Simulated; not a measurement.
Stationary points along a deformation path in TlI

The calculation used an electronic-structure code, DFT r2SCAN, scalar-relativistic, plane waves, PAW. The runs took a 500 eV cutoff, a Γ-centred 8×8×8 mesh and Gaussian smearing (0.05 eV). Spin–orbit coupling is left out, which matters for the heavy elements here. No spin polarisation. Energies are free energies at this smearing, counted from the undisturbed cell; pressure is positive in compression.

Reference structure (as given, not relaxed at this level; it stands at 0.7 GPa, and it needn't be the usual structure):

```yaml
crystal:
  lattice:
    - [4.19800, 0.00000, 0.00000]
    - [0.00000, 4.19800, 0.00000]
    - [0.00000, 0.00000, 4.19800]
  atoms:
    - { symbol: Tl, position: [0.00000, 0.00000, 0.00000] }
    - { symbol: I, position: [0.50000, 0.50000, 0.50000] }
```

At fixed volume and fractional coordinates, lengths along (0.000, 0.000, 1.000) are scaled against those across it; ρ is that ratio over its starting value. V = 36.991 Å³/atom. Δσ is the stress along the axis less the mean stress across it (compression positive).

```
    ρ  ΔE (meV/atom)  Δσ (GPa) space group
0.650          481.4     12.95       P4/mmm
0.707          341.9     11.90       P4/mmm
0.780          165.6     10.04       P4/mmm
0.850           62.9      5.56       P4/mmm
0.920           15.1      2.45       P4/mmm
0.960            3.5      1.13       P4/mmm
1.000            0.0      0.00        Pm-3m
1.050            4.7     -1.25       P4/mmm
1.100           17.9     -2.43       P4/mmm
1.200           65.9     -4.80       P4/mmm
1.300          140.2     -7.33       P4/mmm
1.414          253.5    -10.12       P4/mmm
1.500          351.7    -11.36       P4/mmm
```

Task: How does the stress give the slope of the energy, and where is the energy stationary?

Result: Along the path d ln(length) is 2/3 d ln ρ on the axis and −1/3 d ln ρ across it, so dE/d ln ρ = −(2/3) V Δσ: the energy falls with ρ where Δσ is positive. Δσ vanishes or changes sign at ρ = 1.000 (Pm-3m), a minimum at 0.0 meV/atom. Pairs of stationary points between two samples would go unseen, and could change a minimum read from distant neighbours into a maximum. At ρ = 1.000 the cell is cubic, where symmetry alone makes the stress isotropic and the slope zero.

Task: Which shear constant sets the curvature at ρ = 1?

Result: For a cubic crystal E/V = (2/3) C (ln ρ)² with C = C′ = (C11 − C12)/2, so Δσ = −2C ln ρ. The parabola of Δσ against ln ρ through ρ = 0.960, 1 and 1.050 gives C ≈ 13.3 GPa with the ions clamped, rough because the steps are large. It is the stress–strain coefficient at this cell's pressure of 0.7 GPa, not the zero-pressure constant.

Task: Integrate that slope from ρ = 1 to 0.850 by the trapezoid rule.

Result: With V/N in Å³ and 1 eV/Å³ = 160.2 GPa the slopes at ρ = 1.000, 0.960, 0.920, 0.850 are 0, -173, -377, -856 meV/atom per unit of ln ρ. The steps add 3.5 + 11.7 + 48.8 = 64.0 meV/atom, against 62.9 from the energies; the trapezoid rule misses the curvature of the slope within each step.

The gap closes along the scan, which can put kinks into the curve.

Cost: 13 runs of about 3.1 core-minutes in all, on Arm Neoverse V1 (shared hosts).